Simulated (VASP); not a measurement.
Here is a VASP 6.6.1 calculation.

The input INCAR:

```
PREC     = Accurate       # precision mode
ENCUT    = 520            # plane-wave cutoff, eV
EDIFF    = 1E-6           # SCF threshold, eV
ISMEAR   = 1              # smearing method
SIGMA    = 0.1            # smearing width, eV
LREAL    = False          # projectors in reciprocal space
LASPH    = True           # aspherical terms in the spheres
NELM     = 60             # most SCF steps
ALGO     = Normal         # electronic algorithm
ISIF     = 2              # what is computed and relaxed
LWAVE    = False          # write WAVECAR
LCHARG   = False          # write CHGCAR
GGA      = PS             # functional
NBANDS   = 23             # bands
```

KPOINTS

```
Automatic mesh
0
Gamma
  9 9 5
```

POSCAR

```
MoH
1.0
    2.9289780000      0.0000000000      0.0000000000
   -1.4644890000      2.5365690000      0.0000000000
    0.0000000000      0.0000000000      5.1397760000
H Mo
2 2
Direct
    0.3333333333      0.6666666667      0.2500000000
    0.6666666667      0.3333333333      0.7500000000
    0.0000000000      0.0000000000      0.0000000000
    0.0000000000      0.0000000000      0.5000000000
```

Potentials or basis: VASP PAW PBE potentials, release 64 (H, Mo_sv).

The run is started by

```sh
$ cat potpaw_PBE.64/H/POTCAR potpaw_PBE.64/Mo_sv/POTCAR > POTCAR
$ mpirun -np 1 vasp_std > vasp.out
```

Problem. Estimate the pressure.

Solution. -9.6 GPa.

Problem. Estimate the band gap on the k mesh.

Solution. None (metal or under the smearing width).

Stress tensor (GPa, compression positive):
```
 -7.03   0.00   0.00
  0.00  -7.03   0.00
  0.00   0.00 -14.71
```

Caveat: the PAW data sets were made with another functional, which shifts forces and pressure a little.

Run time: the PBEsol single point behind this (4 atoms in its input) took 20 s (wall time) on one MPI rank of Intel Xeon 6975P-C (Granite Rapids). The host was shared with other jobs, which can slow a run.
